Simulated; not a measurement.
NiPt: the effect of functional

Crystal: NiPt.

```xyz
2
Lattice="2.6733 0.0000 0.0000 0.0000 2.6733 0.0000 0.0000 0.0000 3.5300" Properties=species:S:1:pos:R:3 pbc="T T T"
Pt    0.0000    0.0000    0.0000
Ni    1.3367    1.3367    1.7650
```

The cell comes from a database or a generator and needn't be the stable form of this composition.

The cell isn't the ideal one: volume scaled by 0.96.

Alike in all runs:

| Quantity | Value |
| --- | --- |
| Program | unnamed code |
| Task | single point |
| Potentials or basis | built-in PAW |
| k mesh | 10 × 10 × 8 |
| Occupations | fermi-dirac, width 0.05 eV |
| Spin | collinear spin, ferromagnetic start |
| Starting moments | [0.0, 1.0] μB |

```csv
functional,cutoff,pressure (GPa),moment (μB)
LDA,420 eV (not typed: the program's choice for these potentials),-2.5,0.83
PBEsol,420 eV (not typed: the program's choice for these potentials),?,?
r2SCAN,500 eV (not typed: the program's choice for these potentials),10.3,1.30
```

Problem. What does the run with functional PBEsol give?

Solution. Pressure 4.8 GPa; moment 1.03 μB.

Caveats: the PAW data sets come from PBE, with cores solved anew for the run's functional, which leaves a small shift of forces and pressure; the magnetic or orbital state may not be the lowest (some runs).

Wall times with 2 atoms in the input: PBEsol single point, 11 s; LDA single point, 16 s; r2SCAN single point, 40 s. They ran on one thread of Intel Xeon at 2.3 GHz. Launch command: `dft run input.yaml --threads 1 --pin off --max-ram 3584MiB --backend cpu --events-out ev --progress --plain --runs-dir out`. Each time covers all that its run computed. The hosts were shared, and the program was a development build.
